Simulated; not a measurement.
# Calculated ¹⁰⁵Pd nuclear quadrupole resonance for PdSe2O5

Cell: a Materials Project structure (computed, not necessarily an observed phase).

```cif
data_PdSe2O5
_symmetry_space_group_name_H-M 'C2/c'
_symmetry_Int_Tables_number 15
_cell_length_a 12.2748
_cell_length_b 5.6874
_cell_length_c 7.1467
_cell_angle_alpha 90.000
_cell_angle_beta 106.891
_cell_angle_gamma 90.000
loop_
_atom_site_label
_atom_site_type_symbol
_atom_site_symmetry_multiplicity
_atom_site_Wyckoff_symbol
_atom_site_fract_x
_atom_site_fract_y
_atom_site_fract_z
Pd Pd 4 a 0.0000 0.0000 0.5000
Se Se 8 f 0.3621 0.0952 0.6831
O7 O 8 f 0.3723 0.7269 0.3765
O11 O 4 e 0.5000 0.0438 0.2500
O13 O 8 f 0.3724 0.2719 0.4973
```

One atom of each set is listed; the run and its k-mesh use a cell of 16 atoms with edges of 6.76, 6.76, 7.15 Å.

All values are calculated (DFT, PBE, plane waves and PAW, scalar-relativistic, 420 eV cutoff, Γ-centred 4×4×3 k-points, Fermi–Dirac smearing 0.02 eV), not measured.

¹⁰⁵Pd: I = 5/2, Q = 660.0 mb (year-2017 value). Static lattice, zero field.

Question: The simulated lines lie at 57.0, 113.9 MHz. What are |C_Q|, η and |V_zz| at Pd?

Answer: For I = 5/2 and η = 0 the lines are 3|C_Q|/20 and twice that; η pulls their ratio below 2. Here |C_Q| = 380 MHz, η = 0.03 and |V_zz| = 23.8 × 10²¹ V/m². The calculation gives V_zz negative; the lines don't show the sign. The site has 4 O at 2.02–2.03 Å; also 2 O at 3.15 Å.

At this cell the principal stresses reach 5 GPa in size with PBE, which can matter for small gradients. The largest force is 0.4 eV/Å, so the atoms aren't at the calculated equilibrium and relaxing them would move these values. Without spin–orbit coupling (the program notes it for Pd) the gradients can shift by some per cent, and by up to a factor of two, as the program warns. With these PAW files V_zz is typically within 2 to 3 % of all-electron values, but misses above 10 % occur on Pd.

The run behind this (16 atoms in its input) took 40 s of wall time on one thread of Arm Neoverse V1. The command was `dft run input.yaml --threads 1 --pin off --max-ram 2560MiB --backend cpu --events-out ev --progress --plain --runs-dir out`. The host was shared with other jobs. The program was a development build.
